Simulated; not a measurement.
# From the elastic tensor of TlI at 11 GPa (stress–strain coefficients) to moduli and sound speeds

These are results of DFT PBE+D3(BJ), scalar-relativistic, plane waves, PAW, not measurements. Plane waves to 420 eV; Γ-centred k mesh 10×10×10; Gaussian smearing of 0.01 eV. No spin polarisation.

The structure is cubic, space group Pm-3m (No. 221). Conventional cell: a = 3.830 Å, b = 3.830 Å, c = 3.830 Å, α = 90.00°, β = 90.00°, γ = 90.00°. Tl (site symmetry m-3m) has 8 I at 3.32 Å as nearest neighbours. I (site symmetry m-3m) has 8 Tl at 3.32 Å as nearest neighbours.

Spin–orbit coupling is left out, which matters for heavy elements. Other phases may be more stable at this pressure. The bands were filled as in an insulator; under compression the gap may have closed between mesh points.

Relaxed-ion constants (GPa, on the Cartesian axes of the calculation):
C11 = 91.0, C12 = 57.6, C13 = 57.6, C22 = 91.0, C23 = 57.6, C33 = 91.0, C44 = 33.5, C55 = 33.5, C66 = 33.5 GPa; the others vanish.

Density 9.791 g/cm³; 2 atoms in 56.19 Å³.

The values that follow are for a polycrystal of randomly turned grains, by Hill's mean where one number stands.

* Bulk modulus, Voigt / Reuss / Hill: 68.8 / 68.8 / 68.8 GPa
* Shear modulus, Voigt / Reuss / Hill: 26.8 / 23.9 / 25.3 GPa
* Young's modulus: 68 GPa
* Poisson ratio: 0.336
* Pugh ratio B/G: 2.71
* Universal anisotropy index: 0.60
* Longitudinal and transverse sound speeds: 3236 and 1609 m/s
* Debye temperature from the mean sound speed: 177 K

Cost: the PBE+D3(BJ) elastic-constant run behind this (2 atoms in its input) took 2.2 min (wall time) on one thread (processor not recorded). Command: `dft run input.yaml --threads 1 --pin off --max-ram 1228MiB --backend cpu --events-out ev --progress --plain --runs-dir out`. The program was a development build.
